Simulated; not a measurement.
SnS:

```
CELL_PARAMETERS angstrom
0.00000 2.90000 2.90000
2.90000 0.00000 2.90000
2.90000 2.90000 0.00000
ATOMIC_POSITIONS crystal
Sn 0.50000 0.50000 0.50000
S 0.00000 0.00000 0.00000
```

Measurements of this composition are mostly on another form, of space group No. 62.

Program: an electronic-structure code. Alike in all runs: potentials or basis built-in PAW; cell as given. Hardware: 2 threads of Arm Neoverse V1, on a shared host.

Order these runs on this cell by their wall time, lowest first.
A. task band structure; level r2SCAN; spin off; k mesh 8 × 8 × 8; cutoff (eV) 500; smearing fermi-dirac 0.05 eV; points for each segment of the path 14
B. task band structure; level PBEsol; spin off; k mesh 8 × 8 × 8; cutoff (eV) 420; smearing fermi-dirac 0.05 eV; points for each segment of the path 14
C. task single point; level PBE; spin off; k mesh 8 × 8 × 8; cutoff (eV) 420; smearing gaussian 0.012 eV
D. task band structure; level PBEsol; spin SOC, no magnetisation; k mesh 6 × 6 × 6; cutoff (eV) 420; smearing fermi-dirac 0.05 eV; points for each segment of the path 14

C (0.83 s), B (2.3 s), A (6.7 s), D (19 s).
